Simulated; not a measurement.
ZrO2:

```
CELL_PARAMETERS angstrom
5.14870 0.00000 0.00000
0.00000 5.20230 0.00000
-0.84776 0.00000 5.25516
ATOMIC_POSITIONS crystal
Zr 0.27620 0.46030 0.70900
Zr 0.72380 0.96030 0.79100
Zr 0.72380 0.53970 0.29100
Zr 0.27620 0.03970 0.20900
O 0.06940 0.16850 0.84630
O 0.93060 0.66850 0.65370
O 0.93060 0.83150 0.15370
O 0.06940 0.33150 0.34630
O 0.44900 0.74410 0.97920
O 0.55100 0.24410 0.52080
O 0.55100 0.25590 0.02080
O 0.44900 0.75590 0.47920
```

```yaml
Program: an electronic-structure code
Task: relaxation of cell and atoms
Functional: revPBE
Potentials_or_basis: built-in PAW
Cutoff: "420 eV (not typed: the program's choice for these potentials)"
k_mesh: 5 × 5 × 5
Occupations: fermi-dirac, width 0.05 eV
Spin: no spin polarisation
```

At the start: volume 11.73 Å³/atom.

How do energy, volume and symmetry change on relaxing?

It ends after 10 steps and the volume is 12.21 Å³/atom (+4.1 %); space group P2_1/c (No. 14, to 0.05 Å).

The path:
| step | energy change (eV) | largest force (eV/Å) | volume (Å³) |
| --- | --- | --- | --- |
| 1 | 0.0000 | 0.1485 | 140.76 |
| 2 | -0.1015 | 0.1205 | 146.87 |
| 3 | -0.1128 | 0.0939 | 145.95 |
| 4 | -0.1131 | 0.2130 | 146.26 |
| 5 | -0.1186 | 0.0366 | 146.25 |
| 6 | -0.1190 | 0.0179 | 146.36 |
| 7 | -0.1197 | 0.0029 | 146.30 |
| 8 | -0.1455 | 0.0033 | 146.30 |
| 9 | -0.1448 | 0.0040 | 146.55 |
| 10 | -0.1460 | 0.0041 | 146.55 |

Final structure:
```cif
data_structure
_symmetry_space_group_name_H-M 'P 1'
_symmetry_Int_Tables_number 1
_cell_length_a 5.2185
_cell_length_b 5.2620
_cell_length_c 5.4151
_cell_angle_alpha 90.000
_cell_angle_beta 99.741
_cell_angle_gamma 90.000
_cell_volume 146.55
loop_
_atom_site_label
_atom_site_type_symbol
_atom_site_fract_x
_atom_site_fract_y
_atom_site_fract_z
_atom_site_occupancy
Zr1 Zr 0.27509 0.45525 0.71060 1
Zr2 Zr 0.72491 0.95525 0.78940 1
Zr3 Zr 0.72491 0.54475 0.28940 1
Zr4 Zr 0.27509 0.04475 0.21060 1
O1 O 0.06322 0.17689 0.85307 1
O2 O 0.93678 0.67689 0.64693 1
O3 O 0.93678 0.82311 0.14693 1
O4 O 0.06322 0.32311 0.35307 1
O5 O 0.45245 0.74342 0.97299 1
O6 O 0.54755 0.24342 0.52701 1
O7 O 0.54755 0.25658 0.02701 1
O8 O 0.45245 0.75658 0.47299 1
```

Caveat: the plane-wave basis is chosen anew once the cell has moved, so the energies of steps on either side of that aren't comparable; the pressure holds a Pulay correction of +0.6 GPa for the finite cutoff; the PAW data sets come from PBE, with cores solved anew for the run's functional, which leaves a small shift of forces and pressure.

The revPBE cell relaxation behind this (12 atoms in its input) took 69 s of wall time on 4 threads of Intel Xeon at 2.7 GHz, with a peak memory of 0.72 GiB. The command was `dft run input.yaml --threads 4 --pin off --max-ram 11264MiB --backend cpu --events-out ev --progress --plain --runs-dir out`. The host was shared, so the time is rough. The program was a development build.
